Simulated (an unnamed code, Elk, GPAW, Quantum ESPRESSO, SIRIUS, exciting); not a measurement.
One calculation of Pb, 6 ways

```
Pb
1.0
    -1.97966    1.97966    1.97966
     1.97966   -1.97966    1.97966
     1.97966    1.97966   -1.97966
Pb
1
Direct
  0.00000 0.00000 0.00000
```

This isn't the form of Pb at room conditions, which is fcc.

Alike in all runs: task equation of state; functional PBEsol; k mesh 9 × 9 × 9; occupations fermi-dirac, width 0.05 eV; no spin polarisation; no spin-orbit coupling.

| program and potentials | plane-wave cutoff (eV) | notes | equilibrium volume (Å³/atom) | bulk modulus (GPa) |
| --- | --- | --- | --- | --- |
| exciting, all-electron LAPW+lo, shipped species files, valence relativity iora* | - | - | 29.67 | 48.9 |
| GPAW, PAW data sets generated for this functional | 600 | - | 29.48 | 49.7 |
| Quantum ESPRESSO, GBRV 1.5 PBEsol | 612 | - | 29.57 | 49.1 |
| Elk, all-electron APW+lo, large basis | - | - | 29.68 | 48.7 |
| unnamed code, all-electron LAPW, scalar-relativistic | - | - | 29.65 | 48.9 |
| SIRIUS, PseudoDojo 0.4.1 PBEsol standard (scalar relativistic) | 765 | - | 29.68 | 49.0 |

The equilibrium volume spans 29.48 (GPAW, PAW data sets generated for this functional) to 29.68 Å³/atom (Elk, all-electron APW+lo, large basis), with all-electron results at 29.65 to 29.68. The bulk modulus spans 48.7 (Elk, all-electron APW+lo, large basis) to 49.7 GPa (GPAW, PAW data sets generated for this functional), with all-electron results at 48.7 to 48.9. For a metal such a mesh isn't converged, which the comparison doesn't need.

The functional is the same throughout but for its coding, so the spread measures potentials, basis and numerics; runs on potential files found faulty are left out.

Wall times, where recorded: PBEsol equation of state in the unnamed code, 22 s on one thread. The hosts were shared, so the times are rough. The unnamed code was a development build. Quantum ESPRESSO was version 7.5.
